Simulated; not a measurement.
**Cr (Chromium): a single-point run**

The task is a single-point run on Cr (Chromium). The structure is shown as the input types it.

Computed with an electronic-structure code (DFT, LDA, all-electron LAPW, scalar-relativistic, unless a step's input says otherwise).

### Step 1. The starting structure

It takes space group P6_3/mmc (No. 194, hexagonal). The conventional cell has a = 2.714 Å, b = 2.714 Å, c = 4.410 Å, α = 90.00°, β = 90.00°, γ = 120.00°. Cr (site symmetry -6m2) is surrounded by 12 Cr at 2.71 Å.

As a file:

```cif
data_structure
_symmetry_space_group_name_H-M 'P6_3/mmc'
_symmetry_Int_Tables_number 194
_cell_length_a 2.7140
_cell_length_b 2.7140
_cell_length_c 4.4100
_cell_angle_alpha 90.000
_cell_angle_beta 90.000
_cell_angle_gamma 120.000
_cell_volume 28.13
loop_
_atom_site_label
_atom_site_type_symbol
_atom_site_symmetry_multiplicity
_atom_site_Wyckoff_symbol
_atom_site_fract_x
_atom_site_fract_y
_atom_site_fract_z
_atom_site_occupancy
Cr1 Cr 2 c 0.33333 0.66667 0.25000 1
```

### Step 2. The run

File input.yaml:

```yaml
crystal:
  lattice:
    - [2.714, 0.0, 0.0]
    - [-1.357, 2.3503929459, 0.0]
    - [0.0, 0.0, 4.41]
  atoms:
    - { symbol: Cr, position: [0.3333333333, 0.6666666667, 0.25], spin: 3.0 }
    - { symbol: Cr, position: [0.6666666667, 0.3333333333, 0.75], spin: 3.0 }
magnetization:
  spin_polarized: true
kpoints:
  mp_grid: { grid: [1, 1, 1] }
scf:
  occupations: { method: fermi_dirac, width: 0.03 }
  lower_state_search: "off"
  max_iter: 80
hamiltonian:
  xc: lda
  pseudopotentials: { kind: all_electron, lapw: { basis_error: 0.0005 } }
output:
  forces: true
  stress: true
  eigenvalues: false
  populations: true
```

Launch:

```sh
> dft run input.yaml --threads 1 --pin off --max-ram 3072MiB --backend cpu --events-out ev --progress --plain --runs-dir out
```

**Question.** How will this run end, and is anything wrong with its input?

The run converged and reported no error, with warnings (stability check not made). It gives a pressure of 23 GPa, which is large; a structure far from rest gives such values too, whatever the setting.

The suspect setting: kpoints.mp_grid.grid is [1, 1, 1]. The zone is sampled at a single point, which suits only large cells or molecules.

Run again and compare: set kpoints.mp_grid.grid to [12, 12, 7].

Time and hardware: of two timed runs behind this (inputs of 2 atoms), the shorter took 1.8 s of wall time and the longer 39 s, on one thread of Arm Neoverse V2. The hosts were shared, so the times are rough. The program was a development build.
